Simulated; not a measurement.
# SrZrO3 — electric field gradients

The cell is a Materials Project structure (computed, not necessarily an observed phase), atoms as given.

Space group Cmcm (No. 63); a = 8.1781, b = 8.2686, c = 8.2527 Å.

```csv
site,Wyckoff,site symmetry,x,y,z
Sr1,4c,m2m,0.5000,0.5119,0.7500
Sr3,4c,m2m,0.5000,0.0065,0.7500
Zr,8d,-1,0.2500,0.7500,0.0000
O9,8g,..m,0.7049,0.7457,0.7500
O13,8f,m..,0.5000,0.2889,0.5431
O17,8e,2..,0.2918,0.0000,0.0000
```

One atom of each set is listed; the run and its k-mesh use a cell of 20 atoms with edges of 5.81, 5.81, 8.25 Å.

Computed with an electronic-structure code: DFT, r2SCAN, plane waves and PAW, scalar-relativistic, 500 eV cutoff, Γ-centred 4×4×3 k-points, Fermi–Dirac smearing 0.02 eV.

C_Q = eQV_zz/h, which is 24.18 MHz for Q = 1 b and V_zz = 10²¹ V/m²; η = (V_xx − V_yy)/V_zz.

⁸⁷Sr: I = 9/2, Q = 305.0 mb; 91Zr: I = 5/2, Q = -176.0 mb; 17O: I = 5/2, Q = -25.58 mb. Quadrupole moments are those of Pyykkö's year-2017 table.

Problem. Which values are expected at the nuclei?

Solution. 

| site | atoms | first shell | V_xx, V_yy, V_zz (10²¹ V/m²) | η | C_Q (MHz) |
| --- | --- | --- | --- | --- | --- |
| Sr1 | 2 | 4 O at 2.51–2.56 Å; also 8 O at 2.93–3.27 Å | 1.47, 7.40, -8.87 | 0.67 | -65.4 |
| Sr3 | 2 | 12 O at 2.68–3.44 Å | -0.064, -3.23, 3.29 | 0.96 | 24.3 |
| Zr | 4 | 6 O at 2.10 Å | 0.39, 0.53, -0.92 | 0.15 | 3.90 |
| O9 | 4 | 2 Zr at 2.10 Å, angle 160°; also 4 Sr at 2.56–3.27 Å | 0.026, 1.07, -1.10 | 0.95 | 0.680 |
| O13 | 4 | 2 Zr at 2.10 Å, angle 154°; also 3 Sr at 2.51–2.93 Å | -0.60, -0.81, 1.41 | 0.15 | -0.870 |
| O17 | 4 | 2 Zr at 2.10 Å, angle 161°; also 4 Sr at 2.68–3.16 Å | 0.40, 0.90, -1.30 | 0.38 | 0.805 |

At O13 V_zz stands upright on the plane of its two bonds (within 1°). At O17 V_zz points along the line of its two bonds (within 6°).

Without spin–orbit coupling (the program notes it for Sr and Zr) the gradients can shift by some per cent, and by up to a factor of two, as the program warns. Where η is near 1 the sign of V_zz means little.

The run took 35 s of wall time (35 s of CPU time) and 1.3 GiB at its peak, on 1 thread of Intel Xeon 6975P-C (Granite Rapids) (x86_64; 16 cores open to the job, memory cap 2.5 GiB, no GPU), a shared host with a load of 0.1 a core.
